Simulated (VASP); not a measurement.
The system is TiH.

```
Ti H
1.0
     2.94749    0.00000    0.00000
     0.00000    2.94749    0.00000
     0.00000    0.00000    4.56814
Ti H
2 2
Direct
  0.00000 0.50000 0.00000
  0.50000 0.00000 0.50000
  0.00000 0.00000 0.75000
  0.00000 0.00000 0.25000
```

The cell comes from a database or a generator and needn't be the stable form of this composition.

* Program: VASP 6.6.1
* Task: single point
* Functional: PBE
* Potentials or basis: VASP PAW PBE potentials, release 64 (Ti_sv, H)
* Cutoff: 520 eV
* k mesh: 9 × 9 × 6
* Occupations: fermi-dirac, width 0.05 eV
* Spin: no spin polarisation

On this cell: pressure 1.0 GPa; largest force under 0.003 eV/Å; band gap on the k mesh none (metal or under the smearing width).

The same run follows on a disturbed copy (atoms moved at random, drawn with an rms of 0.05 Å):

```xyz
4
Lattice="2.9475 0.0000 0.0000 0.0000 2.9475 0.0000 0.0000 0.0000 4.5681" Properties=species:S:1:pos:R:3 pbc="T T T"
Ti   -0.0140    1.4726   -0.0123
Ti    1.4351    0.0391    2.2246
H     0.0178   -0.0049    3.4834
H    -0.0615   -0.0196    1.1388
```

What does the disturbed cell give?

The energy (extrapolated to zero smearing) moves by +12.4 meV/atom; pressure 1.4 GPa; largest force 0.631 eV/Å; band gap on the k mesh none (metal or under the smearing width).

Forces in eV/Å, atoms in the order of the input:
```
Ti  -0.063 -0.046  0.195
Ti   0.060 -0.165  0.585
H   -0.200  0.075 -0.594
H    0.202  0.136 -0.186
```

Stress tensor (GPa, compression positive):
```
 0.00 -0.05 -1.51
-0.05  2.26  0.44
-1.51  0.44  1.90
```

Of two timed runs behind this (PBE single point; inputs of 4 atoms), the shorter needed 30 s of wall time and the longer 97 s, on one MPI rank of Intel Xeon 6975P-C (Granite Rapids). Launch command: `mpirun -np 1 vasp_std > vasp.out`. The hosts were shared with other jobs, which can slow a run.
